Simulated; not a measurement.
Input and command of a calculation (plane waves; scalar-relativistic PAW potentials unless the input names others):

```yaml
crystal:
  lattice:
    - [5.1895243869, 0.0, -0.0119592955]
    - [0.0, 5.2421110994, 0.0]
    - [-0.8920909345, 0.0, 5.3036825778]
  atoms:
    - { symbol: Zr, position: [0.7242303436, 0.9562077858, 0.7899675335] }
    - { symbol: Zr, position: [0.7242303436, 0.5437922142, 0.2899675335] }
    - { symbol: Zr, position: [0.2757696564, 0.4562077858, 0.7100324665] }
    - { symbol: Zr, position: [0.2757696564, 0.0437922142, 0.2100324665] }
    - { symbol: O, position: [0.0649936294, 0.1736285461, 0.8499830747] }
    - { symbol: O, position: [0.0649936294, 0.3263714539, 0.3499830747] }
    - { symbol: O, position: [0.5490215455, 0.2567569503, 0.024463233] }
    - { symbol: O, position: [0.4509784545, 0.7567569503, 0.475536767] }
    - { symbol: O, position: [0.5490215455, 0.2432430497, 0.524463233] }
    - { symbol: O, position: [0.4509784545, 0.7432430497, 0.975536767] }
    - { symbol: O, position: [0.9350063706, 0.6736285461, 0.6500169253] }
    - { symbol: O, position: [0.9350063706, 0.8263714539, 0.1500169253] }
basis:
  ecutwfc: 420
kpoints:
  mp_grid: { grid: [6, 6, 6] }
hamiltonian:
  xc: pbe
scf:
  occupations: { method: gaussian, width: 0.02 }
  lower_state_search: "off"
output:
  forces: true
  eigenvalues: true
  stress: true
```

```bash
dft run input.yaml --threads 8 --pin off --max-ram 20480MiB --backend cpu --events-out ev --progress --plain --runs-dir out
```

Abridged log:
```
Pseudopotentials: kind: paw
Pseudopotential: Zr, paw, valence charge 12, recommended cutoff 420 eV (normal)
Pseudopotential: O, paw, valence charge 6, recommended cutoff 420 eV (normal)
Functional definition: PBE
Crystal: 12 atoms, lattice volume = 144.226 Å³
Basis set: ecut = 420 eV, 2845 PW (Γ), exchange–correlation on 72×72×72 points (8 copies of the dense FFT grid, shifted against one another)
Bands: 60, of which v1, the nominal top of the filled ones, is band 48 counted from 1 (47 counted from 0)
Symmetry: 4 space group operations
Space group: P21/c (ITA 14), of the structure as read, at distance tolerance 5.2e-5 Å
k-points: 80 of 216
Initial density: superposition of atomic densities (neutral atoms: chi_scale 0, normalization atom), corrected by the library's trained network
Initial wavefunctions: pseudopotential atomic-orbital guess
Functional: x = pbe(κ = 0.804, μ = 0.21951497), c = pbe(β = 0.06672455)
SCF iter   1: F=—  HF=-21296.133718 eV  |F-HF|=—  |Δ(HF+E_count)|=         —  Δρ=3.30e-3  dr2=4.76e-3  ethr=1.77e-3  ⟨swp⟩=5.1  Hψ=17948  notcnv=0  defer=21
SCF iter   2: F=—  HF=-21296.134522 eV  |F-HF|=—  |Δ(HF+E_count)|=   8.05e-4  Δρ=1.73e-3  dr2=1.05e-3  ethr=4.96e-6  ⟨swp⟩=2.0  Hψ=9839  notcnv=0  defer=470
SCF iter   3: F=—  HF=-21296.135589 eV  |F-HF|=—  |Δ(HF+E_count)|=   1.07e-3  Δρ=6.69e-4  dr2=3.25e-4  ethr=1.09e-6  ⟨swp⟩=2.0  Hψ=6866  notcnv=0  defer=230
automatic band count: iteration 3 solves 57 bands in place of 60: the levels show a gap, and the empty bands left out lie too high to hold charge; the band table lists the bands solved (type scf.n_extra_bands for more)
SCF iter   4: F=—  HF=-21296.135754 eV  |F-HF|=—  |Δ(HF+E_count)|=   1.65e-4  Δρ=9.29e-5  dr2=6.17e-6  ethr=3.39e-7  ⟨swp⟩=2.0  Hψ=6859  notcnv=0  defer=230
SCF iter   5: F=—  HF=-21296.135712 eV  |F-HF|=—  |Δ(HF+E_count)|=   4.19e-5  Δρ=4.17e-5  dr2=1.90e-6  ethr=6.43e-9  ⟨swp⟩=2.0  Hψ=7847  notcnv=0  defer=230
SCF iter   6: F=—  HF=-21296.135712 eV  |F-HF|=—  |Δ(HF+E_count)|=   1.03e-7  Δρ=1.73e-5  dr2=3.81e-7  ethr=1.98e-9  ⟨swp⟩=2.0  Hψ=6591  notcnv=0  defer=230
SCF iter   7: F=-21296.135712 eV  HF=-21296.135712 eV  |F-HF|=1.91e-8  |Δ(HF+E_count)|=   5.24e-8  Δρ=4.63e-6  dr2=2.67e-8  ethr=1.04e-10  ⟨swp⟩=8.8  Hψ=16690  notcnv=0
SCF 1 converged in 7 iterations: F = -21296.135712 eV  dr2 = 2.67e-8
SCF converged after 7 iterations
Free energy (F): -21296.135712 eV
Harris-Foulkes:  -21296.135712 eV  (|F-HF|=1.91e-8)
Internal energy: -21296.135712 eV  (E = F + TS)
E sigma→0 (E₀):  -21296.135712 eV
Fermi energy:    11.961602 eV
--- Forces (eV/Å), atoms counted from 1 ---
  atom   1  Zr     0.00058553     0.00002533     0.00094093
  atom   2  Zr     0.00058553    -0.00002533     0.00094093
  atom   3  Zr    -0.00058553     0.00002533    -0.00094093
  atom   4  Zr    -0.00058553    -0.00002533    -0.00094093
  atom   5  O      0.00063580     0.00020868     0.00022615
  atom   6  O      0.00063580    -0.00020868     0.00022615
  atom   7  O     -0.00073771    -0.00016280     0.00004428
  atom   8  O      0.00073771    -0.00016280    -0.00004428
  atom   9  O     -0.00073771     0.00016280     0.00004428
  atom  10  O      0.00073771     0.00016280    -0.00004428
  atom  11  O     -0.00063580     0.00020868    -0.00022615
  atom  12  O     -0.00063580    -0.00020868    -0.00022615
--- Stress (GPa, compression-positive) ---
        0.008850       0.000000      -0.003528
        0.000000       0.002474       0.000000
       -0.003528       0.000000       0.007631
  P = ⅓ Tr σ = 0.0063 GPa (0.063 kbar)
```

Apart from outputs, empty bands and the relaxation, which only the reference makes, the input differs from a reference run on usual settings in scf.lower_state_search: not typed → "off". The reference, at the same geometry, ended its own course with pressure 0.01 GPa, largest force 0.001 eV/Å, gap on the mesh 3.65 eV. This run converged in 7 SCF iterations with an energy at zero smearing within 0.01 meV/atom of the reference's, pressure 0.01 GPa, largest force 0.001 eV/Å, gap on the mesh 3.65 eV.

Time: 6.7 s on 8 threads of Intel(R) Xeon(R) Processor @ 2.70GHz (shared host), peak memory 1 GiB.